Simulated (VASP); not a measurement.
Write the native input for VASP 6.6.1 that does the following.

| Quantity | Value |
| --- | --- |
| Task | relaxation of the atoms |
| Functional | r2SCAN |
| Potentials or basis | VASP PAW PBE potentials, release 64 (Te, Nb_sv) |
| Cutoff | 520 eV |
| k mesh | 8 × 8 × 7 |
| Occupations | gaussian, width 0.05 eV |
| Spin | no spin polarisation |
| Further INCAR settings | ALGO = Normal; EDIFF = 1e-06; IBRION = 2; EDIFFG = -0.005; NSW = 40 |

The structure of NbTe lies in POSCAR:

```
NbTe
1.0
    3.7029743866      0.0000000000      0.0000000000
   -1.8514871933      3.2068698884      0.0000000000
    0.0000000000      0.0000000000      3.6942110000
Te Nb
1 1
Direct
    0.6829960000      0.3399670000      0.0207290000
   -0.0082140000     -0.0164850000      0.5111650000
```

The cell comes from a database or a generator and needn't be the stable form of this composition.

The cell isn't the ideal one: atoms moved at random, drawn with an rms of 0.1 Å.

The input as run:

INCAR

```
SYSTEM = NbTe
ALGO = Normal
EDIFF = 1E-6
EDIFFG = -0.005
ENCUT = 520
IBRION = 2
ISIF = 2
ISMEAR = 0
LASPH = .TRUE.
LCHARG = .FALSE.
LMIXTAU = .TRUE.
LREAL = .FALSE.
LWAVE = .FALSE.
METAGGA = R2SCAN
NELM = 60
NSW = 40
PREC = Accurate
SIGMA = 0.05
```

KPOINTS

```
k-points
0
G
  8 8 7
  0 0 0
```

Potentials or basis: VASP PAW PBE potentials, release 64 (Te, Nb_sv).

The run is started by

```bash
$ cat potpaw_PBE.64/Te/POTCAR potpaw_PBE.64/Nb_sv/POTCAR > POTCAR
$ mpirun -np 1 vasp_std > vasp.out
```

Results of the run:

```yaml
Energy_gained_by_relaxing: 21.5 meV/atom
Ionic_steps: 7
Pressure_after_relaxing: -1.7 GPa
Band_gap_on_the_k_mesh: none (metal or under the smearing width)
```

Caveat: the PAW data sets were made with another functional, which shifts forces and pressure a little.

It took 12 min on 1 thread of Intel(R) Xeon(R) 6975P-C (Granite Rapids) (shared host), peak memory 0.28 GiB.
